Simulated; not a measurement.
The system is YSb.

```
Sb Y
1.0
     0.00000    3.09500    3.09500
     3.09500    0.00000    3.09500
     3.09500    3.09500    0.00000
Sb Y
1 1
Direct
  0.00000 0.00000 0.00000
  0.50000 0.50000 0.50000
```

Base run:

- Program: an electronic-structure code
- Functional: BLYP
- Potentials or basis: built-in PAW
- Cutoff: 420 eV (not typed: the program's choice for these potentials)
- k mesh: 8 × 8 × 8
- Occupations: fermi-dirac, width 0.05 eV
- Spin: no spin polarisation

Its results: band gap on the k mesh none (metal or under the smearing width); pressure 3.5 GPa.

**Question.** The run is repeated on the same cell with these changes: functional from BLYP to revPBE. What comes out?

**Answer.** Band gap on the k mesh none (metal or under the smearing width); pressure 1.7 GPa.

Caveats: spin-orbit coupling is left out, which moves the levels of the heavy elements; the PAW data sets come from PBE, with cores solved anew for the run's functional, which leaves a small shift of forces and pressure.

Wall times with 2 atoms in the input: BLYP band structure, 2 s; revPBE band structure, 2.3 s. They ran on 2 threads of Arm Neoverse V2. Each time covers all that its run computed. The hosts were shared, so the times are rough. The program was a development build.
